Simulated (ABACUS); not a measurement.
# GaAs (P6_3mc) in ABACUS: reference runs

Reference runs on GaAs: the cell as given.

Program: ABACUS 3.10.1. These are calculated values, not measurements. Logs are shortened: lines on timing, memory, paths and dates and some standing lists are left out, and cuts for length are marked.

## 1. The crystal as given

Symmetry: P6_3mc, No. 186, hexagonal system. Conventional cell: a = 3.994 Å, b = 3.994 Å, c = 6.586 Å, α = 90.00°, β = 90.00°, γ = 120.00°. Around As (site symmetry 3m) lie 4 Ga at 2.45 to 2.46 Å. Around Ga (site symmetry 3m) lie 4 As at 2.45 to 2.46 Å.

Measurements of this composition are mostly on another form, of space group No. 216.

## 2. Single point, PBEsol

Contents of INPUT:

```
INPUT_PARAMETERS
suffix              GaAs
calculation         scf
basis_type          pw
pseudo_dir          ./
symmetry            1
dft_functional      pbesol
ecutwfc             84
pseudo_rcut         7
nspin               1
nbands              34
ks_solver           dav
smearing_method     fd
smearing_sigma      0.00367493
scf_thr             1e-08
scf_nmax            100
mixing_type         broyden
mixing_beta         0.7
cal_force           1
cal_stress          1
out_chg             1
out_pot             2
out_elf             1
```

Contents of STRU:

```
ATOMIC_SPECIES
As 74.9216 As.upf
Ga 69.7230 Ga.upf

LATTICE_CONSTANT
1.8897261246

LATTICE_VECTORS
3.9935904432 0.0000000000 0.0000000000
-1.9967952216 3.4585507761 0.0000000000
0.0000000000 0.0000000000 6.5861091900

ATOMIC_POSITIONS
Direct

As
0.0
2
0.6666666667 0.3333333333 0.8740159000 1 1 1
0.3333333333 0.6666666667 0.3740159000 1 1 1

Ga
0.0
2
0.6666666667 0.3333333333 0.4999841000 1 1 1
0.3333333333 0.6666666667 0.9999841000 1 1 1
```

Contents of KPT:

```
K_POINTS
0
Gamma
8 8 4 0 0 0
```

Potentials or basis: PseudoDojo NC SR 0.4.1 PBEsol standard, plane waves.

Started as:

```
$ OMP_NUM_THREADS=1 mpirun -np 4 abacus > log
```

running log:

```text
ABACUS v3.10.1

               Atomic-orbital Based Ab-initio Computation at UStc

 ------------------------------------------------------------------------------------

 READING GENERAL INFORMATION
                           global_out_dir = OUT.GaAs/
                           global_in_card = INPUT
                               pseudo_dir = ./
                              orbital_dir =
                                    DSIZE = 4
                                    GSIZE = 1

 READING UNITCELL INFORMATION
                                    ntype = 2
                  lattice constant (Bohr) = 1.88973
              lattice constant (Angstrom) = 1

 READING ATOM TYPE 1
                               atom label = As
                      L=0, number of zeta = 1
                      L=1, number of zeta = 1
                      L=2, number of zeta = 1
             number of atom for this type = 2

 READING ATOM TYPE 2
                               atom label = Ga
                      L=0, number of zeta = 1
                      L=1, number of zeta = 1
                      L=2, number of zeta = 1
             number of atom for this type = 2

                        TOTAL ATOM NUMBER = 4
DIRECT COORDINATES
    atom                   x                   y                   z     mag                  vx                  vy                  vz
taud_As1            0.6666666667        0.3333333333        0.8740159000  0.0000        0.0000000000        0.0000000000        0.0000000000
taud_As2            0.3333333333        0.6666666667        0.3740159000  0.0000        0.0000000000        0.0000000000        0.0000000000
taud_Ga1            0.6666666667        0.3333333333        0.4999841000  0.0000        0.0000000000        0.0000000000        0.0000000000
taud_Ga2            0.3333333333        0.6666666667        0.9999841000  0.0000        0.0000000000        0.0000000000        0.0000000000

                          Volume (Bohr^3) = 613.88
                             Volume (A^3) = 90.9675

 Lattice vectors: (Cartesian coordinate: in unit of a_0)
             +3.99359                  +0                  +0
              -1.9968            +3.45855                  +0
                   +0                  +0            +6.58611
 Reciprocal vectors: (Cartesian coordinate: in unit of 2 pi/a_0)
            +0.250401           +0.144569                  -0
                   -0           +0.289138                  -0
                   +0                  -0           +0.151835
 The esolver type has been set to : ksdft_pw

                PAO radial cut off (Bohr) = 7

 Read in pseudopotential file is As.upf
                     pseudopotential type = NC
          exchange-correlation functional = PBESOL
                 nonlocal core correction = 1
                        valence electrons = 15
                                     lmax = 2
                           number of zeta = 3
[... 7 lines left out ...]
                PAO radial cut off (Bohr) = 7

 Read in pseudopotential file is Ga.upf
                     pseudopotential type = NC
          exchange-correlation functional = PBESOL
                 nonlocal core correction = 1
                        valence electrons = 13
                                     lmax = 2
                           number of zeta = 3
[... 5 lines left out ...]
                           L of projector = 2
                           L of projector = 2
     initial pseudo atomic orbital number = 36

 SETUP THE ELECTRONS NUMBER
            electron number of element As = 15
      total electron number of element As = 30
            electron number of element Ga = 13
      total electron number of element Ga = 26
            AUTOSET number of electrons:  = 56
                           occupied bands = 28
                                   NBANDS = 34
                                   NLOCAL = 36

%%%%%%%%%%%%%%%%%%%%%%%%%%%%%%%%%%%%%%%%%%%%%%%%%%%%%%%%%%%%%%%%%%%%%%%%%%%%%%%%%%%%%%%%%%%%%%%%%%%%%%%%%%
 Warning: the number of valence electrons in pseudopotential > 5 for As: [Ar] 3d10 4s2 4p3
 Warning: the number of valence electrons in pseudopotential > 3 for Ga: [Ar] 3d10 4s2 4p1
 Pseudopotentials with additional electrons can yield (more) accurate outcomes, but may be less efficient.
 If you're confident that your chosen pseudopotential is appropriate, you can safely ignore this warning.
%%%%%%%%%%%%%%%%%%%%%%%%%%%%%%%%%%%%%%%%%%%%%%%%%%%%%%%%%%%%%%%%%%%%%%%%%%%%%%%%%%%%%%%%%%%%%%%%%%%%%%%%%%

 SETUP THE PLANE WAVE BASIS
 energy cutoff for charge/potential (unit:Ry) = 336
            fft grid for charge/potential = [ 45, 45, 75 ]
                        fft grid division = [ 1, 1, 1 ]
        big fft grid for charge/potential = [ 45, 45, 75 ]
                                     nbxx = 38475
                                     nrxx = 38475

 SETUP PLANE WAVES FOR CHARGE/POTENTIAL
[... 74 lines left out ...]
                             BRAVAIS TYPE = 4
                     BRAVAIS LATTICE NAME = 04. Hexagonal cell
                                    ibrav = 4
                       right hand lattice = 1
(for k-lattice: )
                             BRAVAIS TYPE = 4
                     BRAVAIS LATTICE NAME = 04. Hexagonal cell
                                    ibrav = 4
                       right hand lattice = 1
                        ROTATION MATRICES = 24
                               nkstot_ibz = 30
K-POINTS REDUCTION ACCORDING TO SYMMETRY
     IBZ    DIRECT_X    DIRECT_Y    DIRECT_Z  WEIGHT  ibz2bz
       1  0.00000000  0.00000000  0.00000000  0.0039       0
       2 -0.12500000  0.12500000  0.00000000  0.0234       1
       3 -0.25000000  0.25000000  0.00000000  0.0234       2
       4 -0.37500000  0.37500000  0.00000000  0.0234       3
       5  0.50000000  0.50000000  0.00000000  0.0117       4
       6 -0.12500000  0.25000000  0.00000000  0.0234       9
[... 22 lines left out ...]
      29  0.50000000  0.25000000  0.50000000  0.0234     146
      30  0.37500000  0.37500000  0.50000000  0.0234     147

                               nkstot now = 30
[... K-POINTS DIRECT COORDINATES: 30 rows ...]

           k-point number in this process = 30
       minimum distributed K point number = 30
[... stars of the k points ...]

[... K-POINTS CARTESIAN COORDINATES: 30 rows ...]

[... K-POINTS DIRECT COORDINATES: 30 rows ...]

 SETUP PLANE WAVES FOR WAVE FUNCTIONS
     energy cutoff for wavefunc (unit:Ry) = 84
              fft grid for wave functions = [ 45, 45, 75 ]
                    number of plane waves = 10419
                         number of sticks = 385

 PARALLEL PW FOR WAVE FUNCTIONS
     PROC   COLUMNS(POT)             PW
        1             96           2606
        2             96           2606
        3             97           2603
        4             96           2604
 --------------- sum -------------------
        4            385          10419

 SETUP NONLOCAL PSEUDOPOTENTIALS IN PLANE WAVE BASIS
 As non-local projectors:
 projector 1 L=0
 projector 2 L=0
 projector 3 L=1
 projector 4 L=1
 projector 5 L=2
 projector 6 L=2
 Ga non-local projectors:
 projector 1 L=0
 projector 2 L=0
 projector 3 L=1
 projector 4 L=1
 projector 5 L=2
 projector 6 L=2
      TOTAL NUMBER OF NONLOCAL PROJECTORS = 72

 Init Non-Local PseudoPotential table :
 Init Non-Local-Pseudopotential done.

                                     npwx = 2038

 Make real space PAO into reciprocal space.
       max mesh points in Pseudopotential = 701
     dq(describe PAO in reciprocal space) = 0.01
                                    max q = 1104

 number of pseudo atomic orbitals for As is 3
WARNING: norm of atomic wavefunction # 2 of atomic type As is 0.99998, renormalized
WARNING: norm of atomic wavefunction # 3 of atomic type As is 0.998504, renormalized

 number of pseudo atomic orbitals for Ga is 3
WARNING: norm of atomic wavefunction # 2 of atomic type Ga is 0.999668, renormalized
WARNING: norm of atomic wavefunction # 3 of atomic type Ga is 0.985171, renormalized

 -------------------------------------------
 SELF-CONSISTENT
 -------------------------------------------
                                 init_chg = atomic

 PW ALGORITHM --------------- ION=   1  ELEC=   1--------------------------------
 Notice: Threshold on eigenvalues was too large.
 hsover_error=0.56 > DRHO=0.101769
 Origin diag ethr = 0.01
 New diag ethr = 0.000181731

 Density error is 0.10214953784
                          Error Threshold = 0.000181731235293
----------------------------------------------------------
     Energy           Rydberg                 eV
----------------------------------------------------------
 E_KohnSham     -729.2080844057      -9921.3849755820
 E_Harris       -729.2258165813      -9921.6262342087
 E_Fermi        0.6312486646         8.5885786931
----------------------------------------------------------
[... 75 lines left out ...]
 Density error is 2.44342776499e-09
                          Error Threshold = 6.78522245135e-11
----------------------------------------------------------
     Energy           Rydberg                 eV
----------------------------------------------------------
 E_KohnSham     -729.2265514028      -9921.6362319683
 E_KS(sigma->0) -729.2265473700      -9921.6361770988
 E_Harris       -729.2268108502      -9921.6397619303
 E_band         -44.3941563459       -604.0134842071
 E_one_elec     -387.2648921961      -5269.0091692221
 E_Hartree      230.2487100567       3132.6944139206
 E_xc           -176.9238696830      -2407.1727398977
 E_Ewald        -395.2864915148      -5378.1486270300
 E_entropy(-TS) -0.0000080657        -0.0001097391
 E_descf        0.0000000000         0.0000000000
 E_exx          0.0000000000         0.0000000000
 E_Fermi        0.6531120200         8.8860449044
----------------------------------------------------------

 charge density convergence is achieved
 final etot is -9921.636232 eV
 EFERMI = 8.8860449044 eV
The vacuum level is 10.640752643 eV

 STATE ENERGY(eV) AND OCCUPATIONS    NSPIN == 1
 1/30 kpoint (Cartesian) = 0.0000 0.0000 0.0000 (1972 pws)
       1       -26.6413     0.00781250
       2       -26.6411     0.00781250
       3       -26.6376     0.00781250
       4       -26.6376     0.00781250
       5       -26.6371     0.00781250
       6       -26.6371     0.00781250
[... 206 lines left out ...]
      33        13.3649    5.86440e-41
      34        13.9451    5.34748e-46

[... levels at 24 further k points ...]

------------------------------------------------------------------------------------------
 TOTAL-FORCE (eV/Angstrom)
------------------------------------------------------------------------------------------
                       As1         0.0000000000         0.0000000000        -0.0058604311
                       As2         0.0000000000         0.0000000000        -0.0058604311
                       Ga1         0.0000000000         0.0000000000         0.0058604311
                       Ga2         0.0000000000         0.0000000000         0.0058604311
------------------------------------------------------------------------------------------

----------------------------------------------------------------
 TOTAL-STRESS (KBAR)
----------------------------------------------------------------
        -2.0530679405        -0.0000000000         0.0000000000
         0.0000000000        -2.0530679405         0.0000000000
         0.0000000000         0.0000000000        -3.3838632568
----------------------------------------------------------------
 TOTAL-PRESSURE: -2.496666 KBAR

 --------------------------------------------
 !FINAL_ETOT_IS -9921.6362319683212263 eV
 --------------------------------------------
```

Run time: 44 s. Hardware: 4 MPI ranks of AMD EPYC 7R43 (Zen 3), shared host; peak memory 0.44 GiB.

What came out:

```
Free energy            : -9921.6362 eV
Pressure               : -0.2 GPa
Largest force          : 0.006 eV/Å
Band gap on the k mesh : 0.40 eV, direct
```

Forces in eV/Å, atoms in the order of the input:
```
As   0.000  0.000 -0.006
As   0.000  0.000 -0.006
Ga   0.000  0.000  0.006
Ga   0.000  0.000  0.006
```

A k mesh can miss the band edges. As with any semilocal functional, this PBEsol gap is likely too small.
